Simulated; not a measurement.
All cells below were computed with r2SCAN (plane-wave PAW, no spin polarisation, atoms fixed as given).

Problem. Which of them gave these results: no gap, pressure 0.7 GPa, largest force 0.00 eV/Å, largest positive Bader charge +0.00 e?
A.
Hg (500 eV, 13×13×13 mesh on the cell that ran, as a rule the primitive one, gaussian 0.1172 eV)
```
Hg
1.0
    -1.99503    1.99503    1.64584
     1.99503   -1.99503    1.64584
     1.99503    1.99503   -1.64584
Hg
1
Cartesian
  0.0000 0.0000 0.0000
```
B.
WCl6 (500 eV, 6×6×6 mesh on the cell that ran, as a rule the primitive one, fermi-dirac 0.1 eV)
```cif
data_structure
_symmetry_space_group_name_H-M 'R-3:H'
_symmetry_Int_Tables_number 148
_cell_length_a 6.1544
_cell_length_b 6.1544
_cell_length_c 16.8618
_cell_angle_alpha 90.000
_cell_angle_beta 90.000
_cell_angle_gamma 120.000
_cell_volume 553.09
loop_
_atom_site_label
_atom_site_type_symbol
_atom_site_symmetry_multiplicity
_atom_site_Wyckoff_symbol
_atom_site_fract_x
_atom_site_fract_y
_atom_site_fract_z
_atom_site_occupancy
W1 W 3 a 0.00000 0.00000 0.00000 1
Cl1 Cl 18 f 0.29500 0.29500 0.08000 1
```
C.
Rb2PtCl6 (500 eV, 5×5×5 mesh on the cell that ran, as a rule the primitive one, fermi-dirac 0.1 eV)
Space group Fm-3m (No. 225). a = 10.147 Å, b = 10.147 Å, c = 10.147 Å, α = 90.00°, β = 90.00°, γ = 90.00°
| atom | site | symmetry | x | y | z |
| --- | --- | --- | --- | --- | --- |
| Rb | 8c | -43m | 0.2500 | 0.7500 | 0.7500 |
| Pt | 4a | m-3m | 0.0000 | 0.0000 | 0.0000 |
| Cl | 24e | 4m.m | 0.2400 | 0.0000 | 0.0000 |

Solution. A. The others gave WCl6: gap 2.01 eV, 3.2 GPa; Rb2PtCl6: gap 1.81 eV, -3.7 GPa.

Origins: WCl6, a database entry at a rescaled volume; Hg, a known structure type with other elements, at an estimated volume; Rb2PtCl6, a known structure type with other elements, at an estimated volume. Caveats for one or more cells: no spin-orbit coupling, which can shift this gap by tenths of an eV.

Run times: 3 timed runs behind this needed 12 to 72 s of wall time each, on one thread (processor not recorded). The program was a development build.
